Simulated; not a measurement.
**How much do the gradients of CaTi₂O₅ depend on the method?**

Cell: a computed structure from the Materials Project (it need not be an observed phase).

Space group Cmcm (No. 63); a = 3.8154, b = 11.1004, c = 11.5055 Å.

| site | Wyckoff | site symmetry | x | y | z |
| --- | --- | --- | --- | --- | --- |
| Ca | 4c | m2m | 0.5000 | 0.4015 | 0.7500 |
| Ti | 8f | m.. | 0.5000 | 0.7049 | 0.5969 |
| O7 | 4c | m2m | 0.5000 | 0.2145 | 0.2500 |
| O9 | 8f | m.. | 0.5000 | 0.7411 | 0.0757 |
| O13 | 8f | m.. | 0.5000 | 0.5544 | 0.6208 |

One atom of each set is listed; the run and its k-mesh use a cell of 16 atoms with edges of 5.87, 5.87, 11.51 Å.

First run. Computed with an electronic-structure code: DFT, PBE, plane waves and PAW, scalar-relativistic, 420 eV cutoff, Γ-centred 6×6×2 k-points, Fermi–Dirac smearing 0.02 eV.

| site | V_zz (10²¹ V/m²) | η |
| --- | --- | --- |
| Ca | -2.84 | 0.65 |
| Ti | -1.85 | 0.66 |
| O7 | 2.23 | 0.40 |
| O9 | -2.61 | 0.74 |
| O13 | 0.89 | 0.65 |

Second run. The same atoms and settings, except that the functional is r2SCAN and the cutoff is 500 eV.

Problem. Given the first result, estimate the second.

Solution. 

```
site   V_zz     η  change of V_zz
  Ca  -2.90  0.60           -0.06
  Ti  -1.59  0.75           +0.26
  O7   2.40  0.60           +0.17
  O9  -2.42  0.84           +0.19
 O13   0.92  0.77           +0.03
```

The largest change of V_zz is on Ti, from -1.85 to -1.59. In per cent, |V_zz| changes by +2 on Ca, -14 on Ti, -7 to +8 on O (all sites that start above 0.5). Where |V_zz| stays above 0.1, η moves most on O7, from 0.40 to 0.60.

For the first run: The largest force is 0.5 eV/Å, so the atoms aren't at the calculated equilibrium and relaxing them would move these values.
For the second run: At this cell the principal stresses reach 6 GPa in size with r2SCAN, which can matter for small gradients. The largest force is 0.8 eV/Å, so the atoms aren't at the calculated equilibrium and relaxing them would move these values.

Cost: of two timed runs behind this (inputs of 16 atoms), the shorter needed 81 s of wall time and the longer 3.2 min, on one thread of Arm Neoverse N1. Launch command: `dft run input.yaml --threads 1 --pin off --max-ram 2560MiB --backend cpu --events-out ev --progress --plain --runs-dir out`. The hosts were shared with other jobs. The program was a development build.
